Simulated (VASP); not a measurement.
The system is BiTeBr.

```xyz
3
Lattice="4.3096 0.0000 0.0000 -2.1548 3.7322 0.0000 0.0000 0.0000 6.8078" Properties=species:S:1:pos:R:3 pbc="T T T"
Bi    0.0000    0.0000    0.0419
Te    0.0000    2.4882    1.7764
Br    2.1548    1.2441    4.9896
```

The cell is a database's computed one.

Base run:

* Program: VASP 6.6.1
* Functional: PBEsol
* Potentials or basis: VASP PAW PBE potentials, release 64 (Bi_d, Te, Br)
* Cutoff: 520 eV
* k mesh: 8 × 8 × 4
* Occupations: gaussian, width 0.02 eV
* Spin: no spin polarisation

Its results: band gap on the k mesh 1.21 eV, direct.

Problem. The run is repeated on the same cell with these changes: functional from PBEsol to r2SCAN. What comes out?

Solution. Band gap on the k mesh 1.56 eV, direct.

r2SCAN gives the wider gap, since meta-GGAs in the generalised Kohn-Sham scheme recover part of the derivative discontinuity.

Caveats: spin-orbit coupling is left out, which as a rule narrows the gap of such compounds by several tenths of an eV.

A k mesh can miss the band edges.

Wall times with 3 atoms in the input: PBEsol band structure, 80 s; r2SCAN band structure, 6 min. They ran on one MPI rank of Intel Xeon 6975P-C (Granite Rapids). Launch command: `mpirun -np 1 vasp_std > vasp.out`. The times give a sense of scale, and aren't a controlled comparison. The hosts were shared with other jobs.
